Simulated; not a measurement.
**Calculated field gradients at the nuclei for InCuSnS4**

The cell is a computed structure from the Materials Project (it need not be an observed phase), atoms as given.

Space group Imma (No. 74); a = 7.4952, b = 7.4966, c = 10.5610 Å.

```
site  Wyckoff  site symmetry       x       y       z
  In       4b          2/m..  0.5000  0.0000  0.0000
  Cu       4e            mm2  0.5000  0.7500  0.3784
  Sn       4c          .2/m.  0.7500  0.2500  0.2500
  S7       8h            m..  0.0000  0.0046  0.2484
  S9       8i            .m.  0.2461  0.2500  0.4940
```

One atom of each set is listed; the run and its k-mesh use a cell of 14 atoms with edges of 7.48, 7.48, 7.48 Å.

All values are calculated (DFT, r2SCAN, plane waves and PAW, scalar-relativistic, 500 eV cutoff, Γ-centred 5×5×5 k-points, Fermi–Dirac smearing 0.02 eV), not measured.

Conventions: |V_zz| ≥ |V_yy| ≥ |V_xx|, η = (V_xx − V_yy)/V_zz, C_Q = eQV_zz/h.

In-113: I = 9/2, Q = 761.0 mb; 65Cu: I = 3/2, Q = -204.0 mb; 33S: I = 3/2, Q = -69.40 mb. Quadrupole moments are those of Pyykkö's year-2017 table.

Problem. What field gradients does the calculation give at each kind of site?

Solution. 

| site | atoms | first shell | V_xx, V_yy, V_zz (10²¹ V/m²) | η | C_Q (MHz) |
| --- | --- | --- | --- | --- | --- |
| In | 2 | 6 S at 2.63–2.66 Å | -1.03, -1.23, 2.26 | 0.09 | 41.6 |
| Cu | 2 | 4 S at 2.33 Å | -0.14, -1.26, 1.41 | 0.80 | -6.94 |
| Sn | 2 | 6 S at 2.58–2.63 Å | 1.35, 2.62, -3.98 | 0.32 | – |
| S7 | 4 | 1 Cu at 2.33 Å, 2 Sn at 2.63 Å, 1 In at 2.66 Å | 1.95, 2.67, -4.62 | 0.16 | 7.75 |
| S9 | 4 | 1 Cu at 2.33 Å, 1 Sn at 2.58 Å, 2 In at 2.63 Å | -1.62, -3.61, 5.23 | 0.38 | -8.77 |

Sn has no stable isotope with a ground-state quadrupole moment in the table, so no C_Q is given.

Without spin–orbit coupling (the program notes it for In and Sn) the gradients can shift by some per cent, and by up to a factor of two, as the program warns. With these PAW files V_zz is typically within 2 to 3 % of all-electron values, but misses above 10 % occur on Sn.

Cost: the run behind this (14 atoms in its input) took 2.5 min of wall time on one thread of AMD EPYC 7R13 (Zen 3). Launch command: `dft run input.yaml --threads 1 --pin off --max-ram 2560MiB --backend cpu --events-out ev --progress --plain --runs-dir out`. The host was shared, and the program was a development build.
